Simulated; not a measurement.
LuBi:

```
Bi Lu
1.0
     0.00000    3.10197    3.10197
     3.10197    0.00000    3.10197
     3.10197    3.10197    0.00000
Bi Lu
1 1
Direct
  0.00000 0.00000 0.00000
  0.50000 0.50000 0.50000
```

The cell comes from a database or a generator and needn't be the stable form of this composition.

Base run:

| Quantity | Value |
| --- | --- |
| Program | unnamed code |
| Functional | PBEsol |
| Potentials or basis | all-electron LAPW, scalar-relativistic |
| Cutoff | 216 eV |
| Density cutoff | 864 eV |
| Basis error allowed | 0.001 eV/atom |
| k mesh | 6 × 6 × 6 |
| Occupations | fermi-dirac, width 0.05 eV |
| Spin | no spin polarisation |

Its results: pressure -1.9 GPa.

**Question.** The run is repeated on the same cell with these changes: potentials or basis from all-electron LAPW, scalar-relativistic to all-electron LAPW, relativistic spinors; spin from no spin polarisation to spin-orbit coupling, no magnetisation. What comes out?

**Answer.** Pressure -2.4 GPa.

Caveats: the k mesh is thin for a metal, which can move the energy by tens of meV per atom.

Not every run made on this cell is shown here.

Wall-clock times with 2 atoms in the input: PBEsol band structure, 21 s; PBEsol band structure with spin-orbit coupling, 2.9 min. They ran on one thread of AMD EPYC 7R43 (Zen 3). The times give a sense of scale, and aren't a controlled comparison. The hosts were shared, and the program was a development build.
